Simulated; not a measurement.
MnPt3:

```
Pt Mn
1.0
     3.90000    0.00000    0.00000
     0.00000    3.90000    0.00000
     0.00000    0.00000    3.90000
Pt Mn
3 1
Direct
  0.50000 0.50000 0.00000
  0.50000 0.00000 0.50000
  0.00000 0.50000 0.50000
  0.00000 0.00000 0.00000
```

* Program: an electronic-structure code
* Task: relaxation of cell and atoms
* Functional: PBEsol
* Potentials or basis: all-electron LAPW, scalar-relativistic
* Basis error allowed: 0.002 eV/atom
* k mesh: 7 × 7 × 7
* Occupations: fermi-dirac, width 0.05 eV
* Spin: collinear spin, ferromagnetic start
* Starting moments: [0.0, 0.0, 0.0, 4.0] μB

At the start: volume 14.83 Å³/atom.

Question: How do energy, volume and symmetry change on relaxing?

Answer: Over 4 steps the energy falls by 4.7 meV/atom and the volume is 14.53 Å³/atom (-2.0 %); space group Pm-3m (No. 221, to 0.05 Å); moment 4.20 μB per cell.

The path:
```
step  energy change (eV)  largest force (eV/Å)  volume (Å³)
   1              0.0000                0.0000        59.32
   2             -0.0186                0.0000        58.19
   3             -0.0187                0.0000        58.12
   4             -0.0187                0.0000        58.12
```

Final structure:
```
Pt Mn
1.0
     3.87349    0.00000    0.00000
     0.00000    3.87349    0.00000
     0.00000    0.00000    3.87349
Pt Mn
3 1
Cartesian
  1.9367 1.9367 0.0000
  1.9367 0.0000 1.9367
  0.0000 1.9367 1.9367
  0.0000 0.0000 0.0000
```

Cost: the PBEsol cell relaxation behind this (4 atoms in its input) took 67 s (wall time) on 4 threads of Arm Neoverse V2, with a peak memory of 0.83 GiB. Command: `dft run input.yaml --threads 4 --pin off --max-ram 12288MiB --backend cpu --events-out ev --progress --plain --runs-dir out`. The host was shared with other jobs. The program was a development build.
